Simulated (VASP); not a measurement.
# MnH2O2 (Pyrochroite) (P-3m1) in VASP: notebook

One crystal, MnH2O2 (Pyrochroite), is run at these levels: PBE; tasks: single point.

Everything below comes from runs of VASP 6.6.1. Logs are shortened: lines on timing, memory, paths and dates and some standing lists are left out, and cuts for length are marked.

## Step 1: Starting point

The structure is trigonal, space group P-3m1 (No. 164). Conventional cell: a = 3.250 Å, b = 3.250 Å, c = 4.480 Å, α = 90.00°, β = 90.00°, γ = 120.00°. Around Mn (site symmetry -3m) lie 6 O at 2.13 Å. O (site symmetry 3m) has 1 H at 0.99 Å as nearest neighbours. H (site symmetry 3m) has 1 O at 0.99 Å as nearest neighbours.

## Step 2: Single point, PBE, collinear spin, ferromagnetic start

File INCAR:

```
  ADDGRID = F
  ALGO = Normal
  EDIFF = 1E-6
  ENCUT = 350
  GGA = PE
  ISIF = 2
  ISMEAR = 0
  ISPIN = 2
  LASPH = T
  LCHARG = F
  LMAXMIX = 4
  LORBIT = 11
  LREAL = F
  LWAVE = F
  MAGMOM = 4 0 0 0 0
  NELM = 100
  PREC = Accurate
  SIGMA = 0.05
```

File KPOINTS:

```
k-points
0
Gamma
  7 7 5
```

File POSCAR:

```
MnH2O2
1.0
    3.2500000000      0.0000000000      0.0000000000
   -1.6250000000      2.8145825623      0.0000000000
    0.0000000000      0.0000000000      4.4800000000
Mn O H
1 2 2
Direct
    0.0320340000      0.0048070000      0.0073130000
    0.6651600000      0.2989960000      0.7797920000
    0.3278260000      0.6568010000      0.2227110000
    0.6398940000      0.3018500000      0.5609210000
    0.3098290000      0.6458780000      0.4516750000
```

Potentials or basis: VASP PAW PBE potentials, release 64 (Mn_pv, O, H).

Started as:

```bash
$ cat potpaw_PBE.64/Mn_pv/POTCAR potpaw_PBE.64/O/POTCAR potpaw_PBE.64/H/POTCAR > POTCAR
$ mpirun -np 1 vasp_std > vasp.out
```

OUTCAR:

```text
EDIFF = 1E-6
   ENCUT = 350
   GGA = PE
   ISIF = 2
   ISMEAR = 0
   ISPIN = 2
   LASPH = T
   LORBIT = 11
   LREAL = F
   NELM = 100
   PREC = Accurate

 Found    123 irreducible k-points:

 Following reciprocal coordinates:
            Coordinates               Weight
  0.000000  0.000000  0.000000      1.000000
  0.142857  0.000000  0.000000      2.000000
  0.000000  0.142857  0.000000      2.000000
 -0.142857  0.142857  0.000000      2.000000
  0.285714 -0.000000  0.000000      2.000000
  0.000000  0.285714  0.000000      2.000000
   k-points           NKPTS =    123   k-points in BZ     NKDIM =    123   number of bands    NBANDS=     19
   number of dos      NEDOS =    301   number of ions     NIONS =      5
   total plane-waves  NPLWV =  11200
   dimension x,y,z NGX =    20 NGY =   20 NGZ =   28
   dimension x,y,z NGXF=    40 NGYF=   40 NGZF=   56
   ions per type =               1   2   2
   NGX,Y,Z   is equivalent  to a cutoff of  10.23, 10.23, 10.39 a.u.
   NGXF,Y,Z  is equivalent  to a cutoff of  20.46, 20.46, 20.78 a.u.
 SYSTEM =  unknown system
   PREC   = accura    normal or accurate (medium, high low for compatibility)
   ISTART =      0    job   : 0-new  1-cont  2-samecut
   ICHARG =      2    charge: 1-file 2-atom 10-const
   ISPIN  =      2    spin polarized calculation?
   LNONCOLLINEAR =      F non collinear calculations
   LSORBIT =      F    spin-orbit coupling
   LASPH  =      T    aspherical Exc in radial PAW
   ENCUT  =  350.0 eV  25.72 Ry    5.07 a.u.   4.96  4.96  6.83*2*pi/ulx,y,z
   NELM   =    100;   NELMIN=  2; NELMDL= -5     # of ELM steps
   EDIFF  = 0.1E-05   stopping-criterion for ELM
   LREAL  =      F    real-space projection
   EDIFFG = 0.1E-04   stopping-criterion for IOM
   NSW    =      0    number of steps for IOM
   IBRION =     -1    ionic relax: 0-MD 1-quasi-New 2-CG
   NFREE  =      0    steps in history (QN), initial steepest desc. (CG)
   ISIF   =      2    stress and relaxation
   ISYM   =      2    0-nonsym 1-usesym 2-fastsym
   POTIM  = 0.5000    time-step for ionic-motion
   TEBEG  =    0.0;   TEEND  =   0.0 temperature during run
   PSTRESS=    0.0 pullay stress
   NELECT =      27.0000    total number of electrons
   NUPDOWN=      -1.0000    fix difference up-down
   EMIN   =  10.00;   EMAX   =-10.00  energy-range for DOS
   EFERMI =   0.00;   METHOD = LEGACY
   ISMEAR =     0;   SIGMA  =   0.05  broadening in eV -4-tet -1-fermi 0-gaus
   EFERMI_NEDOS =   21; number of points for ismear=-14 and -15
   IALGO  =     38    algorithm
   IMIX   =      4    mixing-type and parameters
     AMIX     =   0.40;   BMIX     =  1.00
     AMIX_MAG =   1.60;   BMIX_MAG =  1.00
  volume/ion in A,a.u.               =       8.20        55.31
  Fermi-wavevector in a.u.,A,eV,Ry     =   1.424528  2.691967 27.610027  2.029280
  Thomas-Fermi vector in A             =   2.545009
   LORBIT       =     11    0 simple, 1 ext, 2 COOP (PROOUT), +10 PAW based schemes
   GGA     = PE    functional components
   LHFCALC =     F    Hartree Fock is set to
   AEXX    =    0.0000 exact exchange contribution
   IVDW    =     0    specifies the selected vdW correction
   LEPSILON=     F    determine dielectric tensor
   LRPA    =     F    only Hartree local field effects (RPA)
 spin polarized calculation
 Gauss-broadening in eV      SIGMA  =   0.05
  energy-cutoff  :      350.00
  volume of cell :       40.98
 maximum number of plane-waves:       619
   NGX =  9   NGY =  9   NGZ = 13

 number of electron      26.9999994 magnetization       4.9999755

 Free energy of the ion-electron system (eV)
  ---------------------------------------------------
  ext. energy  EPLUGINS =         0.00000000
  ---------------------------------------------------
  free energy    TOTEN  =       -30.97139923 eV

  energy without entropy =      -30.97125416  energy(sigma->0) =      -30.97132670

 E-fermi :   5.4225     XC(G=0): -10.4985

 val. band max:        5.3945713370   @ k =   0.0000   0.0000   0.4000
 cond. band min:       5.4280481876   @ k =   0.0000   0.0000   0.0000
 fundamental gap:      0.0334768505
 Fermi energy:         5.4225211311

 spin component 1

 k-point     1 :       0.0000    0.0000    0.0000
  band No.  band energies     occupation
      1     -45.0078      1.00000
      2     -44.9079      1.00000
      3     -44.8946      1.00000
      4     -16.8166      1.00000
      5     -15.3866      1.00000
      6      -5.4909      1.00000
[... 11 lines left out ...]
     18       9.0825      0.00000
     19      14.1562      0.00000

 k-point     2 :       0.1429    0.0000    0.0000
  band No.  band energies     occupation
      1     -45.0067      1.00000
      2     -44.9137      1.00000
      3     -44.8979      1.00000
      4     -16.7009      1.00000
      5     -15.4195      1.00000
      6      -5.2775      1.00000
[... 11 lines left out ...]
     18       9.8282      0.00000
     19      13.9822      0.00000

 k-point     3 :       0.0000    0.1429    0.0000
  band No.  band energies     occupation
      1     -45.0067      1.00000
      2     -44.9145      1.00000
      3     -44.8971      1.00000
      4     -16.7003      1.00000
      5     -15.4202      1.00000
      6      -5.2762      1.00000
[... 11 lines left out ...]
     18       9.8395      0.00000
     19      13.9938      0.00000

 k-point     4 :      -0.1429    0.1429    0.0000
  band No.  band energies     occupation
      1     -45.0067      1.00000
      2     -44.9098      1.00000
      3     -44.9020      1.00000
      4     -16.7015      1.00000
      5     -15.4183      1.00000
      6      -5.2754      1.00000
[... 11 lines left out ...]
     18       9.8136      0.00000
     19      13.9830      0.00000

 k-point     5 :       0.2857   -0.0000    0.0000
  band No.  band energies     occupation
      1     -45.0045      1.00000
      2     -44.9281      1.00000
      3     -44.9031      1.00000
      4     -16.4016      1.00000
      5     -15.5148      1.00000
      6      -4.7228      1.00000
[... 11 lines left out ...]
     18      11.0858      0.00000
     19      12.9580      0.00000

 k-point     6 :       0.0000    0.2857    0.0000
  band No.  band energies     occupation
      1     -45.0045      1.00000
      2     -44.9295      1.00000
      3     -44.9017      1.00000
      4     -16.3969      1.00000
      5     -15.5198      1.00000
      6      -4.7165      1.00000
[... 11 lines left out ...]
     18      11.1109      0.00000
     19      12.9448      0.00000

 [... further k-points ...]

 spin component 2

 k-point     1 :       0.0000    0.0000    0.0000
  band No.  band energies     occupation
      1     -40.1955      1.00000
      2     -40.0750      1.00000
      3     -40.0635      1.00000
      4     -16.5887      1.00000
      5     -15.1780      1.00000
      6      -5.1406      1.00000
[... 11 lines left out ...]
     18       9.7922      0.00000
     19      15.1227      0.00000

 k-point     2 :       0.1429    0.0000    0.0000
  band No.  band energies     occupation
      1     -40.1939      1.00000
      2     -40.0831      1.00000
      3     -40.0677      1.00000
      4     -16.4756      1.00000
      5     -15.2097      1.00000
      6      -4.9392      1.00000
[... 11 lines left out ...]
     18      10.6527      0.00000
     19      15.0756      0.00000

 k-point     3 :       0.0000    0.1429    0.0000
  band No.  band energies     occupation
      1     -40.1939      1.00000
      2     -40.0841      1.00000
      3     -40.0667      1.00000
      4     -16.4750      1.00000
      5     -15.2105      1.00000
      6      -4.9369      1.00000
[... 11 lines left out ...]
     18      10.6594      0.00000
     19      15.0984      0.00000

 k-point     4 :      -0.1429    0.1429    0.0000
  band No.  band energies     occupation
      1     -40.1939      1.00000
      2     -40.0776      1.00000
      3     -40.0736      1.00000
      4     -16.4762      1.00000
      5     -15.2083      1.00000
      6      -4.9390      1.00000
[... 11 lines left out ...]
     18      10.6471      0.00000
     19      15.0849      0.00000

 k-point     5 :       0.2857   -0.0000    0.0000
  band No.  band energies     occupation
      1     -40.1905      1.00000
      2     -40.1034      1.00000
      3     -40.0739      1.00000
      4     -16.1827      1.00000
      5     -15.3020      1.00000
      6      -4.4169      1.00000
[... 11 lines left out ...]
     18      11.8168      0.00000
     19      14.1364      0.00000

 k-point     6 :       0.0000    0.2857    0.0000
  band No.  band energies     occupation
      1     -40.1905      1.00000
      2     -40.1049      1.00000
      3     -40.0723      1.00000
      4     -16.1777      1.00000
      5     -15.3073      1.00000
      6      -4.4053      1.00000
[... 11 lines left out ...]
     18      11.8314      0.00000
     19      14.1594      0.00000

 [... further k-points ...]

------------------------ aborting loop because EDIFF is reached ----------------------------------------

  FORCE on cell =-STRESS in cart. coord.  units (eV):
  Direction    XX          YY          ZZ          XY          YZ          ZX
  --------------------------------------------------------------------------------------
  -------------------------------------------------------------------------------------
  Total       -0.2597500     -0.4838620     -2.5913902     -0.1688578     -0.1808628      0.1137487
  in kB      -10.1552546    -18.9171943   -101.3136661     -6.6017086     -7.0710609      4.4471494
  external PRESSURE =     -43.4620383 kB  Pullay stress =       0.0000000 kB

 VOLUME and BASIS-vectors are now :
 -----------------------------------------------------------------------------
  energy-cutoff  :      350.00
  volume of cell :       40.98
      direct lattice vectors                 reciprocal lattice vectors
     3.250000000  0.000000000  0.000000000     0.307692308  0.177646237  0.000000000
    -1.625000000  2.814582562  0.000000000     0.000000000  0.355292473  0.000000000
     0.000000000  0.000000000  4.480000000     0.000000000  0.000000000  0.223214286

 POSITION                                       TOTAL-FORCE (eV/Angst)
 -----------------------------------------------------------------------------------
      0.09630      0.01353      0.03276        -0.632482     -0.447766     -0.182786
      1.67590      0.84155      3.49347         0.148717      0.342501     -1.390390
     -0.00187      1.84862      0.99775         0.274511      0.006433      3.039860
      1.58915      0.84958      2.51293         0.112688      0.031355      0.250874
     -0.04261      1.81788      2.02350         0.096566      0.067477     -1.717558
 -----------------------------------------------------------------------------------
    total drift:                                0.002669      0.000344      0.000312

  FREE ENERGIE OF THE ION-ELECTRON SYSTEM (eV)
  ---------------------------------------------------
  free  energy   TOTEN  =       -30.9713992338 eV

  energy  without entropy=      -30.9712541611  energy(sigma->0) =      -30.97132670

 total charge

# of ion       s       p       d       tot
------------------------------------------
    1        0.217   6.213   4.982  11.413
    2        1.615   3.608   0.000   5.222
    3        1.613   3.585   0.000   5.198
    4        0.611   0.109   0.000   0.721
    5        0.566   0.086   0.000   0.652
--------------------------------------------------
tot          4.623  13.600   4.982  23.206

 magnetization (x)

# of ion       s       p       d       tot
------------------------------------------
    1        0.028   0.030   4.411   4.469
    2        0.019   0.081   0.000   0.100
    3        0.020   0.082   0.000   0.101
    4        0.007   0.003   0.000   0.010
    5        0.009   0.002   0.000   0.011
--------------------------------------------------
tot          0.083   0.198   4.411   4.692
```

Run time: 62 s. Hardware: 1 thread of Intel Xeon 6975P-C (Granite Rapids), shared host; peak memory 0.2 GiB.

The run converged, but a check on its numbers failed (symmetry, net force, bounds or a known fault of this set-up), so they aren't taken as properties of the crystal.

Caveat: the cutoff lies under the usual one of these potentials, so the numbers hold a large basis-set error; an odd mesh through Γ misses points on the zone boundary, where band edges often lie; a cell with one magnetic atom can't hold antiferromagnetic order, which such compounds often take.

## Step 3: Single point, PBE, collinear spin, ferromagnetic start

INCAR, as its differences from that of step 2:

```diff
@@ -3,3 +3,3 @@
   EDIFF = 1E-6
-  ENCUT = 350
+  ENCUT = 500
   GGA = PE
```

File KPOINTS:

```
k-points
0
Gamma
  6 6 4
```

File POSCAR:

```
MnH2O2
1.0
    3.2500000000      0.0000000000      0.0000000000
   -1.6250000000      2.8145825623      0.0000000000
    0.0000000000      0.0000000000      4.4800000000
Mn O H
1 2 2
Direct
    0.0000000000      0.0000000000      0.0000000000
    0.6666666667      0.3333333333      0.7740000000
    0.3333333333      0.6666666667      0.2260000000
    0.6666666667      0.3333333333      0.5540000000
    0.3333333333      0.6666666667      0.4460000000
```

Potentials or basis: VASP PAW PBE potentials, release 64 (Mn_pv, O, H).

Started as:

```bash
$ cat potpaw_PBE.64/Mn_pv/POTCAR potpaw_PBE.64/O/POTCAR potpaw_PBE.64/H/POTCAR > POTCAR
$ mpirun -np 1 vasp_std > vasp.out
```

It took 23 s on 1 thread of Intel Xeon 6975P-C (Granite Rapids), shared host; peak memory 0.18 GiB.

These settings aren't checked as converged: the numbers below hold their error.

Results:

```
Free energy                                           : -31.0527 eV
Pressure                                              : 11.0 GPa
Largest force                                         : 1.268 eV/Å
Band gap on the k mesh                                : 0.29 eV, indirect (least direct gap 0.47 eV)
Net moment                                            : 5.00 μB per cell
Site moments                                          : Mn +4.48; O +0.10; H +0.01 μB
Valence electrons inside the program's atomic spheres : Mn 11.39; O 5.13; H 0.72
```

Caveat: a cell with one magnetic atom can't hold antiferromagnetic order, which such compounds often take; forces of over 1 eV/Å show positions far from the minimum, so gaps and moduli don't describe the material at rest.

## Step 4: Single point, PBE, collinear spin, ferromagnetic start

INCAR is that of step 3.

KPOINTS is that of step 3.

File POSCAR:

```
MnH2O2
1.0
    3.2500000000      0.0000000000      0.0000000000
   -1.6250000000      2.8145825623      0.0000000000
    0.0000000000      0.0000000000      4.4800000000
Mn O H
1 2 2
Direct
    0.0320340000      0.0048070000      0.0073130000
    0.6651600000      0.2989960000      0.7797920000
    0.3278260000      0.6568010000      0.2227110000
    0.6398940000      0.3018500000      0.5609210000
    0.3098290000      0.6458780000      0.4516750000
```

Started as:

```bash
$ cat potpaw_PBE.64/Mn_pv/POTCAR potpaw_PBE.64/O/POTCAR potpaw_PBE.64/H/POTCAR > POTCAR
$ mpirun -np 1 vasp_std > vasp.out
```

Run time: 44 s. Hardware: 1 thread of Intel Xeon 6975P-C (Granite Rapids), shared host; peak memory 0.23 GiB.

These settings aren't checked as converged: the numbers below hold their error.

Results:

| Item | Value |
| --- | --- |
| Free energy | -30.9086 eV |
| Pressure | 11.1 GPa |
| Largest force | 3.117 eV/Å |
| Band gap on the k mesh | 0.04 eV, indirect (least direct gap 0.22 eV) |
| Net moment | 5.00 μB per cell |
| Site moments | Mn +4.47; O +0.10; H +0.01 μB |
| Valence electrons inside the program's atomic spheres | Mn 11.42; O 5.13, 5.11; H 0.73, 0.66 |

Caveat: a cell with one magnetic atom can't hold antiferromagnetic order, which such compounds often take.

## Step 5: For comparison

An earlier run on the cell as given: functional PBE; potentials or basis VASP PAW PBE potentials, release 64 (Mn_pv, O, H); cutoff 520 eV; k mesh 9 × 9 × 6; occupations fermi-dirac, width 0.05 eV; collinear spin, ferromagnetic start; starting moments [4.0, 0.0, 0.0, 0.0, 0.0] μB.

- Pressure: 11.1 GPa
- Largest force: 1.264 eV/Å
- Band gap on the k mesh: 0.29 eV, indirect (least direct gap 0.47 eV)
- Net moment: 5.00 μB per cell
- Site moments: Mn +4.48; O +0.10; H +0.01 μB
- Valence electrons inside the program's atomic spheres: Mn 11.39; O 5.13; H 0.72
